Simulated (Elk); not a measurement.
Be: levels along high-symmetry lines

```yaml
crystal:
  lattice:
    - [2.26478, 0.00000, 0.00000]
    - [-1.13239, 1.96136, 0.00000]
    - [0.00000, 0.00000, 3.57410]
  atoms:
    - { symbol: Be, position: [0.33333, 0.66667, 0.75000] }
    - { symbol: Be, position: [0.66667, 0.33333, 0.25000] }
```

Atom numbers follow the list: Be1, Be2.

Conventional cell: a = 2.265 Å, b = 2.265 Å, c = 3.574 Å, α = 90.00°, β = 90.00°, γ = 120.00°. Be (atom 1) has 12 Be at 2.21 to 2.26 Å as nearest neighbours.

Structure from Materials Project entry mp-87 (possibly hypothetical), not relaxed further.

These are results of DFT, PBE, all-electron APW+lo, Dirac cores, scalar-relativistic bands in Elk 11.2.3 with local patches, not measurements.

Settings: a Γ-centred 17×17×9 k mesh, Fermi–Dirac smearing of 0.0272 eV, R·Kmax = 8 on the mean sphere radius, lmax = 10, no spin polarisation; no run of a second program bears this one out, and levels, gaps and moments can depend on Elk's basis and start.

Points in fractions of the reciprocal vectors of this cell: Γ (0, 0, 0), M (0.5, 0, 0), K (0.333, 0.333, 0), A (0, 0, 0.5), L (0.5, 0, 0.5), H (0.333, 0.333, 0.5). The path joins them by straight lines in the order Γ–M–K–Γ–A–L–H–A–L; legs that retrace an earlier one aren't tabulated. Energies are in eV from the Fermi level.

(1) List the levels at L between -14 and 8 eV.

(2) List the levels at A between -14 and 8 eV.

(3) List the levels at K between -14 and 8 eV.

(4) What is the band gap?

## Answers

(1) -3.56 (×2), 1.62 (×2).

(2) -9.13 (×2).

(3) -2.40, -0.95 (×2), 6.77 (×2), 6.79.

(4) none: bands cross the Fermi level, a metal.

The Elk run behind this (2 atoms in its input) took 42 s on one thread of Intel Xeon at 2.6 GHz (Ice Lake). Launch command: `OMP_NUM_THREADS=1 elk`. The host was shared, so the time is rough.
